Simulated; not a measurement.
**ZrB: what symmetry allows forces and stress to be**

```xyz
2
Lattice="0.0000 2.3145 2.3145 2.4033 -0.0191 2.3336 2.3881 2.3183 -0.0039" Properties=species:S:1:pos:R:3 pbc="T T T"
Zr   -0.2178    0.0962   -0.0962
B     2.6135    2.2106    2.4183
```

Level of theory: DFT PBEsol, scalar-relativistic, plane waves, PAW.

Cutoff 420 eV; k points 14×14×14 on the computed 2-atom cell (Γ-centred); Gaussian smearing, width 0.10 eV; no spin polarisation.

This distorted cell has space group Cm, with 2 operations.

**Question.** Without a calculation: in which directions can each atom feel a force?

**Answer.** A force must be left unchanged by every operation that keeps its atom in place, so it lies in the space that those operations leave fixed. Atoms that the group maps onto each other feel forces of one size.
```json
{"atom": "Zr1", "site symmetry": "m", "operations at the site": "2", "equivalent to atom": "1", "allowed force (Cartesian)": "in the plane normal to (0.00, 0.71, 0.71)"}
{"atom": "B2", "site symmetry": "m", "operations at the site": "2", "equivalent to atom": "2", "allowed force (Cartesian)": "in the plane normal to (0.00, 0.71, 0.71)"}
```

That leaves 4 independent force components of 6, tied by 2 conditions that the forces sum to zero, so 2 remain. A relaxation in this cell that keeps the symmetry moves the atoms in these directions alone.

**Question.** And the stress tensor?

**Answer.** It must be invariant under the point group, which leaves 4 independent components: yy = zz. Further linear relations between components hold in this frame.

**Question.** Do the computed values obey this?

**Answer.** Yes. Forces (eV/Å):
```
Zr1  4.751 -1.553  1.553
B2  -4.751  1.553 -1.553
```

Stress (GPa, compression positive, xx yy zz yz xz xy): 50.44 27.33 27.33 5.59 -11.45 11.45. The program imposes the same operations on density, forces and stress, so this confirms the analysis and is no independent test of the calculation.

Time and hardware: the PBEsol single point behind this (2 atoms in its input) took 36 s of wall time on one thread (processor not recorded). The program was a development build.
